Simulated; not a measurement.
# MnCl2: a listed cell, distorted in several ways

How do energy, forces, pressure and gap of MnCl2 change under random distortions, further strains and shifts, swapped elements? Each case is one self-consistent run.

The COD entry's cell or inner coordinates are ideal or old and differ from later refinements, so a difference from it is no clean test against experiment.

Method: DFT PBE+D3(BJ), scalar-relativistic, plane waves, PAW.

1 further run of the same task is left out (set aside as unsound or not needed).

### Step 1. The system as given

It takes space group R-3m (No. 166, trigonal). The conventional cell has a = 3.686 Å, b = 3.686 Å, c = 17.470 Å, α = 90.00°, β = 90.00°, γ = 120.00°. Around Mn (site symmetry -3m) lie 6 Cl at 2.58 Å. Cl (site symmetry 3m) has 3 Mn at 2.58 Å as nearest neighbours.

As a file:

```
Mn Cl
1.0
     1.84300    1.06406    5.82333
    -1.84300    1.06406    5.82333
     0.00000   -2.12811    5.82333
Mn Cl
1 2
Cartesian
  0.0000 0.0000 0.0000
  0.0000 0.0000 4.3675
  0.0000 0.0000 13.1025
```

The structure comes from the Crystallography Open Database.

### Step 2. Random moves and strain, cell strained

What differs from the listed cell: strain xx, yy, zz, yz, xz, xy = -0.5, +0.7, +0.0, +1.0, -0.5, -0.3 %; atoms moved by 0.15 Å root mean square, at most 0.17 Å.

File input.yaml:

```yaml
crystal:
  lattice:
    - [1.7991459023, 1.1243557466, 5.8265684788]
    - [-1.8683135177, 1.1344185266, 5.8466203188]
    - [-0.0258691846, -2.0840742732, 5.8046727024]
  atoms:
    - { symbol: Mn, position: [0.0390433893, -0.0099907941, -0.0149129273], spin: 4.85 }
    - { symbol: Cl, position: [0.2242089523, 0.2451856208, 0.291865301], spin: 0.12 }
    - { symbol: Cl, position: [0.7367476584, 0.7648051733, 0.7230476263], spin: 0.12 }
basis:
  ecutwfc: 420
kpoints:
  mp_grid: { grid: [9, 9, 9] }
hamiltonian:
  xc: pbe
  dispersion: d3bj
scf:
  occupations: { method: gaussian, width: 0.02 }
output:
  forces: true
  stress: true
  eigenvalues: true
  populations: true
magnetization:
  spin_polarized: true
```

Started as:

```console
$ dft run input.yaml --threads 1 --pin off --max-ram 2560MiB --backend cpu --events-out ev --progress --plain --runs-dir out
```

The log of the run, cut to the lines that bear on the results:

```text
Warning: RAYON_NUM_THREADS=1 ignored (pool sized by the plan → 1); use --threads N
[...]
Pseudopotentials: kind: paw
Pseudopotential: Mn, paw, valence charge 15, recommended cutoff 420 eV (normal), Mn.paw
Pseudopotential: Cl, paw, valence charge 7, recommended cutoff 420 eV (normal), Cl.paw
Functional definition: PBE
[...]
Crystal: 3 atoms, lattice volume = 68.651 Å³
Basis set: ecut = 420 eV, 1341 PW (Γ), FFT grids on a1−a2, a1−a3, a3, exchange–correlation on 50×50×90 points (8 copies of the dense FFT grid, shifted against one another)
Bands: 22, of which v1, the nominal top of the filled ones, is band 15 counted from 1 (14 counted from 0)
Symmetry: 1 space group operations
Space group: P1 (ITA 1), of the structure as read, at distance tolerance 4.1e-5 Å
Magnetic group: BNS 1.1 (UNI 1), of the structure as read, at distance tolerance 4.1e-5 Å
k-points: 365 of 729 (time reversal used)
[...]
Starting moments: Σ|m| = 5.09 μB on 3 of 3 sites
[...]
SCF iter   1: F=—  HF=-6064.738525 eV  |F-HF|=—  |Δ(HF+E_count)|=         —  Δρ=9.12e-2 (↑7.49e-2 ↓9.12e-2)  dr2=2.40e1  dr2_m=1.45e-1  M=4.938 μB ∫|m|=4.938 μB  β_m=0.30  ethr=3.10e-3  ⟨swp⟩=6.3  Hψ=76143  notcnv=0
[...]
spin=Collinear: Kerker preconditioning applied to the charge; magnetization (m = ρ↑ − ρ↓) channel mixes plain (no charge-response kernel on spin).
[...]
SCF iter  11: F=-6061.643549 eV  HF=-6061.643549 eV  |F-HF|=2.00e-8  |Δ(HF+E_count)|=   2.92e-8  Δρ=2.89e-6 (↑2.62e-6 ↓2.89e-6)  dr2=2.28e-8  dr2_m=1.90e-10  M=5.000 μB ∫|m|=5.000 μB  ethr=3.38e-11  ⟨swp⟩=8.4  Hψ=77843  notcnv=0
[...]
SCF converged after 11 iterations
Magnetization: 5.0000 μB (17.0000 up, 12.0000 down)
Absolute magnetization: 5.0004 μB (∫|ρ↑−ρ↓|, with the PAW one-centre terms)
Spin contamination: 0.0063 ħ² per cell (⟨S²⟩ above its minimum at these occupations)
Per-site moments (μB) at R_I (Å): [(4.225550635153569, 0.9669046926531172), (0.11796885264441957, 1.0019816244933186), (0.11615390458984597, 0.9669046926531172)]
Free energy (F): -6061.643549 eV
[...]
E sigma→0 (E₀):  -6061.643549 eV
Fermi energy:    5.825734 eV
[...]
--- Forces (eV/Å), atoms counted from 1 ---
  atom   1  Mn    -0.43978673    -0.33412605    -0.81630507
  atom   2  Cl    -0.01164668     0.34541137     0.03697032
  atom   3  Cl     0.45142155    -0.01130427     0.77939782
[...]
--- Stress (GPa, compression-positive) ---
        1.626394       1.045956       1.338030
        1.045956       0.685552      -1.148717
        1.338030      -1.148717       1.632745
  P = ⅓ Tr σ = 1.3149 GPa (13.149 kbar)
--- Band table (eV; the first three rows and the last of 730) ---
  k-point 0 ↑: bands = ["-76.0268", "-44.8104", "-44.7941", "-44.7534", "-10.9518", "-9.8051", "-0.4609", "0.4392", "0.6858", "2.2833", "2.5109", "3.0011", "3.1155", "3.2145", "3.4462", "4.7531", "5.0460", "8.2878", "10.0365", "12.9296", "13.2396", "14.7947"]
[...]
--- Löwdin populations: 3 sites ---
  site symbol       q [e]    m [muB]
     0     Mn     13.8655     4.6216
     1     Cl      7.5132     0.1639
     2     Cl      7.4734     0.1783
  spilling = 0.005100 (of n_electrons = 29.000000)
```

Wall time 2.8 min (1 thread of Arm Neoverse V2, shared host); peak memory 1.1 GiB.

Site by site:

```csv
atom,moment in the atom's sphere (μB),Löwdin electrons
Mn1,4.23,13.87
Cl2,0.12,7.51
Cl3,0.12,7.47
```

Sizes of the forces (eV/Å): Mn1 0.99, Cl2 0.35, Cl3 0.90.

### Step 3. One element swapped, cell strained: Mn → Zn, first probe

What differs from the listed cell: Zn takes all sites of Mn, and lengths are scaled by 0.970 as a first guess of the size; strain xx, yy, zz, yz, xz, xy = -3.0, -3.0, +0.0, +0.0, +0.0, +0.0 %; atoms moved by 0.25 Å root mean square, at most 0.31 Å.

File input.yaml:

```yaml
crystal:
  lattice:
    - [1.73410073, 1.0011835233, 5.6487487813]
    - [-1.73410073, 1.0011835233, 5.6487487813]
    - [0.0, -2.0023670466, 5.6487487813]
  atoms:
    - { symbol: Zn, position: [0.0, 0.0, 0.0] }
    - { symbol: Cl, position: [0.2324735994, 0.2324735994, 0.2324735994] }
    - { symbol: Cl, position: [0.7675264006, 0.7675264006, 0.7675264006] }
basis:
  ecutwfc: 420
kpoints:
  mp_grid: { grid: [6, 6, 6] }
hamiltonian:
  xc: pbe
  dispersion: d3bj
scf:
  occupations: { method: gaussian, width: 0.1 }
output:
  forces: true
  stress: true
  eigenvalues: true
```

Started as:

```console
$ dft run input.yaml --threads 1 --pin off --max-ram 2560MiB --backend cpu --events-out ev --progress --plain --runs-dir out
```

The log of the run, cut to the lines that bear on the results:

```text
Warning: RAYON_NUM_THREADS=1 ignored (pool sized by the plan → 1); use --threads N
[...]
[... 1 set-up line as earlier in the session ...]
Pseudopotential: Zn, paw, valence charge 12, recommended cutoff 420 eV (normal), Zn.paw
[... 2 set-up lines as earlier in the session ...]
[...]
Crystal: 3 atoms, lattice volume = 58.843 Å³
Basis set: ecut = 420 eV, 1135 PW (Γ), FFT grids on a1−a3, a2−a3, a3, exchange–correlation on 48×48×90 points (8 copies of the dense FFT grid, shifted against one another)
Bands: 17, of which v1, the nominal top of the filled ones, is band 13 counted from 1 (12 counted from 0)
Symmetry: 12 space group operations
Space group: R-3m (ITA 166), of the structure as read, at distance tolerance 3.9e-5 Å
k-points: 32 of 216
[...]
SCF iter   1: F=—  HF=-5481.020730 eV  |F-HF|=—  |Δ(HF+E_count)|=         —  Δρ=1.67e-3  dr2=9.90e-4  ethr=1.77e-3  ⟨swp⟩=5.6  Hψ=2919  notcnv=0
[...]
SCF iter   6: F=-5481.019796 eV  HF=-5481.019796 eV  |F-HF|=4.39e-8  |Δ(HF+E_count)|=   6.85e-8  Δρ=1.14e-5  dr2=8.46e-8  ethr=3.85e-10  ⟨swp⟩=5.4  Hψ=2550  notcnv=0
[...]
SCF converged after 6 iterations
Free energy (F): -5481.019796 eV
[...]
E sigma→0 (E₀):  -5481.019796 eV
Fermi energy:    5.874844 eV
[...]
--- Forces (eV/Å), atoms counted from 1 ---
  atom   1  Zn    -0.00000000     0.00000000    -0.00000000
  atom   2  Cl     0.00000000    -0.00000000     2.73360255
  atom   3  Cl    -0.00000000     0.00000000    -2.73360255
[...]
--- Stress (GPa, compression-positive) ---
       -0.573846       0.000000      -0.000000
        0.000000      -0.573846      -0.000000
       -0.000000      -0.000000      -9.466042
  P = ⅓ Tr σ = -3.5379 GPa (-35.379 kbar)
--- Band table (eV; the first three rows and the last of 32) ---
  k-point 0: bands = ["-10.0976", "-8.7985", "-1.1510", "-0.9116", "-0.9116", "-0.7097", "-0.7097", "-0.0808", "4.0802", "4.0802", "4.1122", "4.4426", "4.4426", "7.1211", "11.4098", "13.9616", "13.9616"]
[...]
```

It took 1.6 s on 1 thread of Arm Neoverse V2, shared host; peak memory 0.32 GiB.

### Step 4. One element swapped, cell strained: Mn → Zn

input.yaml: that of step 3 with these lines changed.

```diff
@@ -12,3 +12,3 @@
 kpoints:
-  mp_grid: { grid: [6, 6, 6] }
+  mp_grid: { grid: [9, 9, 9] }
 hamiltonian:
@@ -17,3 +17,3 @@
 scf:
-  occupations: { method: gaussian, width: 0.1 }
+  occupations: { method: gaussian, width: 0.02 }
 output:
```

Started as:

```console
$ dft run input.yaml --threads 1 --pin off --max-ram 2560MiB --backend cpu --events-out ev --progress --plain --runs-dir out
```

The log of the run, cut to the lines that bear on the results:

```text
Warning: RAYON_NUM_THREADS=1 ignored (pool sized by the plan → 1); use --threads N
[...]
[... 4 set-up lines as earlier in the session ...]
[...]
Crystal: 3 atoms, lattice volume = 58.843 Å³
Basis set: ecut = 420 eV, 1135 PW (Γ), FFT grids on a1−a3, a2−a3, a3, exchange–correlation on 48×48×90 points (8 copies of the dense FFT grid, shifted against one another)
Bands: 17, of which v1, the nominal top of the filled ones, is band 13 counted from 1 (12 counted from 0)
[... 2 set-up lines as earlier in the session ...]
k-points: 85 of 729
[...]
SCF iter   1: F=—  HF=-5481.021589 eV  |F-HF|=—  |Δ(HF+E_count)|=         —  Δρ=1.75e-3  dr2=1.05e-3  ethr=1.77e-3  ⟨swp⟩=6.5  Hψ=7956  notcnv=0
[...]
SCF iter   7: F=-5481.020468 eV  HF=-5481.020468 eV  |F-HF|=2.52e-10  |Δ(HF+E_count)|=   2.03e-9  Δρ=1.74e-6  dr2=8.24e-10  ethr=3.85e-10  ⟨swp⟩=4.0  Hψ=5055  notcnv=0
[...]
SCF converged after 7 iterations
Free energy (F): -5481.020468 eV
[...]
E sigma→0 (E₀):  -5481.020468 eV
Fermi energy:    5.867963 eV
[...]
--- Forces (eV/Å), atoms counted from 1 ---
  atom   1  Zn    -0.00000000     0.00000000     0.00000000
  atom   2  Cl     0.00000000    -0.00000000     2.73288716
  atom   3  Cl    -0.00000000     0.00000000    -2.73288716
[...]
--- Stress (GPa, compression-positive) ---
       -0.584288       0.000000      -0.000000
        0.000000      -0.584288      -0.000000
       -0.000000      -0.000000      -9.460396
  P = ⅓ Tr σ = -3.5430 GPa (-35.430 kbar)
--- Band table (eV; the first three rows and the last of 85) ---
  k-point 0: bands = ["-10.0979", "-8.7989", "-1.1508", "-0.9112", "-0.9112", "-0.7092", "-0.7092", "-0.0807", "4.0799", "4.0799", "4.1119", "4.4423", "4.4423", "7.1210", "11.4096", "13.9616", "13.9616"]
[...]
```

Run time: 3.9 s. Hardware: 1 thread of Arm Neoverse V2, shared host; peak memory 0.35 GiB.

### Step 5. Variant: ecutwfc 800 eV

input.yaml: that of step 4 with these lines changed.

```diff
@@ -10,3 +10,3 @@
 basis:
-  ecutwfc: 420
+  ecutwfc: "800 eV"
 kpoints:
@@ -20,3 +20,3 @@
   forces: true
+  eigenvalues: true
   stress: true
-  eigenvalues: true
```

Started as:

```console
$ dft run input.yaml --threads 1 --pin off --max-ram 2560MiB --backend cpu --events-out ev --progress --plain --runs-dir out
```

The log of the run:

```text
Warning: RAYON_NUM_THREADS=1 ignored (pool sized by the plan → 1); use --threads N
basis.fft_grid_basis auto: the FFT boxes are laid along the combinations [[1, 0, -1], [0, 1, -1], [0, 0, 1]] of the cell's own vectors, 3.468, 3.468 and 5.993 Å long. The dense box has 32×32×60 points. Along the cell's own vectors, as sized, it would have 60×60×60, 3.52 times as many. Of the 12 symmetry operations that the crystal satisfies within crystal.symmetry.tolerance (time reversal apart; of a slab, those that keep its plane) the dense box along the cell's own vectors carries 12, and the one as laid loses 8 of those. basis.fft_grid_basis: typed keeps the cell's own vectors: state it where this run's energies or levels are differenced outside the engine with another run's, or held beside a run that keeps those vectors.
Engine: dft, aarch64-unknown-linux-gnu
[... 4 set-up lines as earlier in the session ...]
  parameter kappa = 0.804
  parameter beta = 0.06672455060314922
  exchange = pbe_x(kappa = kappa, mu = beta*pi^2/3)
  correlation = pbe_c(beta = beta)
Crystal: 3 atoms, lattice volume = 58.843 Å³
Basis set: ecut = 800 eV, 2961 PW (Γ), FFT grids on a1−a3, a2−a3, a3, exchange–correlation on 64×64×120 points (8 copies of the dense FFT grid, shifted against one another)
Bands: 17, of which v1, the nominal top of the filled ones, is band 13 counted from 1 (12 counted from 0)
[... 2 set-up lines as earlier in the session ...]
k-points: 85 of 729
Non-local potential: Zn, projectors of the file, l = 0: 2, l = 1: 2, l = 2: 3, l = 3: 1
Non-local potential: Cl, projectors of the file, l = 0: 2, l = 1: 2, l = 2: 2
PAW form: soft (Blöchl's): semilocal exchange-correlation on the pseudo side does not see the compensation charge
PAW one-centre angular grid: Zn, 590 points (default); XC on 64 Gauss nodes
PAW one-centre angular grid: Cl, 110 points (default); XC on 64 Gauss nodes
Initial density: superposition of atomic densities (neutral atoms: chi_scale 0, normalization atom), corrected by the library's trained network
Initial wavefunctions: pseudopotential atomic-orbital guess
Functional: x = pbe(κ = 0.804, μ = 0.2195149727645171), c = pbe(β = 0.06672455060314922)
SCF iter   1: F=—  HF=-5481.023316 eV  |F-HF|=—  |Δ(HF+E_count)|=         —  Δρ=1.40e-3  dr2=5.91e-4  ethr=1.77e-3  ⟨swp⟩=6.9  Hψ=8722  notcnv=0
preconditioner: auto → none  [insulator: Δε(μ)=2.508 eV  Ē_g=11.829 eV  σ=0.020 eV  W_gap=1.00  n_scr=16 (ndim 8)  ℏωp=24.7 eV  f_vac=0.008  D(μ)=0.00/eV (n_scr^D=0)  ε∞_Penn≈5.4]
SCF iter   2: F=—  HF=-5481.023502 eV  |F-HF|=—  |Δ(HF+E_count)|=   1.87e-4  Δρ=5.56e-4  dr2=7.37e-5  ethr=2.27e-6  ⟨swp⟩=2.4  Hψ=3504  notcnv=0
SCF iter   3: F=—  HF=-5481.023583 eV  |F-HF|=—  |Δ(HF+E_count)|=   8.10e-5  Δρ=2.75e-4  dr2=2.76e-5  ethr=2.83e-7  ⟨swp⟩=2.0  Hψ=2550  notcnv=0
SCF iter   4: F=—  HF=-5481.023579 eV  |F-HF|=—  |Δ(HF+E_count)|=   4.10e-6  Δρ=9.49e-5  dr2=3.73e-6  ethr=1.06e-7  ⟨swp⟩=2.0  Hψ=2378  notcnv=0
SCF iter   5: F=—  HF=-5481.023578 eV  |F-HF|=—  |Δ(HF+E_count)|=   1.25e-6  Δρ=2.30e-5  dr2=1.82e-7  ethr=1.44e-8  ⟨swp⟩=2.3  Hψ=2332  notcnv=0
SCF iter   6: F=-5481.023578 eV  HF=-5481.023578 eV  |F-HF|=8.20e-10  |Δ(HF+E_count)|=   1.67e-7  Δρ=8.02e-6  dr2=4.33e-8  ethr=3.85e-10  ⟨swp⟩=6.6  Hψ=8167  notcnv=0
SCF 1 converged in 6 iterations: F = -5481.023578 eV  dr2 = 4.33e-8
SCF converged after 6 iterations
Free energy (F): -5481.023578 eV
Harris-Foulkes:  -5481.023578 eV  (|F-HF|=8.20e-10)
Internal energy: -5481.023578 eV  (E = F + TS)
E sigma→0 (E₀):  -5481.023578 eV
Fermi energy:    5.867475 eV
--- Per-component energies (eV) ---
  E_band       = -12.469581
  E_kinetic    = 450.647195
  E_local      = -2315.097236  (includes V_loc(G=0)·N_el)
  E_nonlocal   = 677.202694
  E_hartree    = 934.228520
  E_xc         = -348.763001
  E_vxc        = -292.624846  (∫ρ·V_xc dr)
  E_paw        = -3152.253948  (= ΣΔE_a)
  E_vpaw       = -401.060746  (= ΣTr[D̂ρ^β])
  E_aug_tail   = 0.000028  (compensation charges beyond the density's cutoff)
  E_ewald      = -1726.214156
  E_disp       = -0.773674  (pairwise vdW)
  E_smearing   = -0.000000  (= −TS)
  E_closure    = -0.000000  (closes the sum)
  Σ components = -5481.023578   (vs F -5481.023578, Δ=0.00e0)
--- Forces (eV/Å), atoms counted from 1 ---
  atom   1  Zn    -0.00000000     0.00000000     0.00000000
  atom   2  Cl     0.00000000    -0.00000000     2.73411708
  atom   3  Cl    -0.00000000     0.00000000    -2.73411708
  max |Σ_I F_I| component: 4.44e-16 eV/Å
--- Stress (GPa, compression-positive) ---
       -0.591922       0.000000      -0.000000
        0.000000      -0.591922      -0.000000
       -0.000000      -0.000000      -9.471706
  P = ⅓ Tr σ = -3.5518 GPa (-35.518 kbar)
--- Band table (eV; the first three rows and the last of 85) ---
  k-point 0: bands = ["-10.0986", "-8.7995", "-1.1536", "-0.9154", "-0.9154", "-0.7136", "-0.7136", "-0.0827", "4.0789", "4.0789", "4.1112", "4.4416", "4.4416", "7.1210", "11.4089", "13.9608", "13.9608"]
  k-point 1: bands = ["-10.0050", "-8.7716", "-1.0728", "-0.9119", "-0.8968", "-0.7230", "-0.7196", "-0.0022", "3.2971", "3.8394", "3.9783", "4.3727", "4.4407", "7.6081", "11.7749", "13.2182", "14.0367"]
  k-point 2: bands = ["-9.7470", "-8.7075", "-1.0017", "-0.8605", "-0.8267", "-0.7548", "-0.7225", "0.3141", "2.2881", "2.7855", "3.7596", "4.1792", "4.3476", "8.2775", "12.0990", "12.3703", "14.1362"]
  k-point 84: bands = ["-9.7532", "-9.1276", "-0.9437", "-0.8903", "-0.8637", "-0.7308", "-0.7177", "1.0788", "1.8107", "3.6980", "3.7530", "4.2621", "4.5959", "8.7906", "11.9104", "13.3380", "14.2310"]
```

It took 11 s on 1 thread of Arm Neoverse V2, shared host; peak memory 0.47 GiB.

```csv
run,ending,energy change,pressure (GPa),gap (eV),force (eV/Å),cycles,time
step 4,converged,0,-3.5,2.51,2.73,7,3.9 s
variant,converged,-1.0 meV/atom,-3.6,2.51,2.73,6,11 s
```

Changing the cutoff moves the energy by -1.0 meV/atom. More plane waves (800 against 420 eV) lower the energy, so the reference carries about that much basis error. Cost: 6 SCF cycles against 7, 11 s against 3.9 s.

(Part 1 of 2 ends here.)
